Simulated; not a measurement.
# Sb2Os: properties at the relaxed cell

The task here is to estimate one member of a computed series from the others.

Method: DFT LDA, scalar-relativistic, plane waves, PAW.

1 further run of the same task is left out (set aside as unsound or not needed).

## The starting structure

The structure is orthorhombic, space group Pnnm (No. 58). The conventional cell has a = 5.918 Å, b = 6.649 Å, c = 3.188 Å, α = 90.00°, β = 90.00°, γ = 90.00°. Sb (site symmetry m) is surrounded by 3 Os at 2.61 to 2.64 Å and 1 Sb at 2.86 Å. Os (site symmetry 2/m) has 6 Sb at 2.61 to 2.64 Å in its first shell of neighbours.

As a file:

```
CELL_PARAMETERS angstrom
5.91801 0.00000 0.00000
0.00000 6.64894 0.00000
0.00000 0.00000 3.18762
ATOMIC_POSITIONS crystal
Sb 0.18113 0.35777 0.00000
Sb 0.81887 0.64223 0.00000
Sb 0.68113 0.14223 0.50000
Sb 0.31887 0.85777 0.50000
Os 0.00000 0.00000 0.00000
Os 0.50000 0.50000 0.50000
```

This cell was relaxed beforehand with the same method: volume 20.90 Å³/atom, gap on the mesh 0.31 eV.

The first run:

The input, input.yaml:

```yaml
crystal:
  lattice:
    - [5.9180101968, 0.0, 0.0]
    - [0.0, 6.6489380236, 0.0]
    - [0.0, 0.0, 3.1876213015]
  atoms:
    - { symbol: Sb, position: [0.1811254042, 0.3577749131, 0.0] }
    - { symbol: Sb, position: [0.8188745958, 0.6422250869, 0.0] }
    - { symbol: Sb, position: [0.6811254042, 0.1422250869, 0.5] }
    - { symbol: Sb, position: [0.3188745958, 0.8577749131, 0.5] }
    - { symbol: Os, position: [0.0, 0.0, 0.0] }
    - { symbol: Os, position: [0.5, 0.5, 0.5] }
basis:
  ecutwfc: 420
kpoints:
  mp_grid: { grid: [6, 6, 12] }
  band_path:
    path:
      - [[0.0, 0.0, 0.0], [0.5, 0.0, 0.0], [0.5, 0.5, 0.0], [0.0, 0.5, 0.0], [0.0, 0.0, 0.0], [0.0, 0.0, 0.5], [0.5, 0.0, 0.5], [0.5, 0.5, 0.5], [0.0, 0.5, 0.5], [0.0, 0.0, 0.5]]
      - [[0.5, 0.0, 0.0], [0.5, 0.0, 0.5]]
      - [[0.0, 0.5, 0.0], [0.0, 0.5, 0.5]]
      - [[0.5, 0.5, 0.0], [0.5, 0.5, 0.5]]
    npoints: 14
hamiltonian:
  xc: lda
scf:
  occupations: { method: gaussian, width: 0.02 }
  n_extra_bands: 15
output:
  forces: true
  stress: true
  eigenvalues: true
  populations: true
  dos: { projected: true, de: 0.02, nscf_kmesh: { grid: [9, 9, 18] } }
  bader: true
  write_density: true
  write_potential: true
  elf: true
  volumetric_format: npy
```

The run is started by

```console
dft run input.yaml --threads 1 --pin off --max-ram 2560MiB --backend cpu --events-out ev --progress --plain --runs-dir out
```

Steps of the session up to this table: Bands, states and charges; Seeking the band edges over the whole zone; Eigenvalues a small step from each edge; The cell scaled to 0.97 of its volume; The cell scaled to 1.03 of its volume; The cell scaled to 0.94 of its volume; Volume × 1.06.

One table of the session follows, with a row left open; its other results are not shown here.

It belongs to the step «Energy against volume». 

```
volume (Å³/atom)  energy above the lowest point (meV/atom)  pressure (GPa)  gap on the mesh (eV)
          19.650                                      38.7           10.50                  0.32
          20.278                                       9.1            4.80                  0.31
          20.905                                       0.0            0.00                  0.31
          21.532                                         ?               ?                     ?
          22.159                                      30.5           -7.35                  0.28
```

**Question.** Estimate the row for volume (Å³/atom) = 21.532.

Worked estimate for «energy above the lowest point (meV/atom)». A straight line through the neighbours (20.905, 0.0) and (22.159, 30.5) gives 0.0 + (30.5 − 0.0) × (21.532 − 20.905) / (22.159 − 20.905) = 15.2; a parabola fitted to 3 rows on both sides gives 7.1.

The run gave: energy above the lowest point (meV/atom): 8.1; pressure (GPa): -4.00; gap on the mesh (eV): 0.30. In «energy above the lowest point (meV/atom)» the line misses by +7.1 and the parabola by -1.0.

Timing: 6 of the runs behind this (inputs of 6 atoms) took 38 s to 5.7 min of wall time each (median 3.6 min), on one thread of Arm Neoverse V2. Among them: LDA single point, 3.6 min; LDA fixed-volume relaxation (3 runs), 2.9 to 4 min each; LDA cell relaxation, 5.7 min. This isn't a like-for-like benchmark. The hosts were shared with other jobs. The program was a development build.
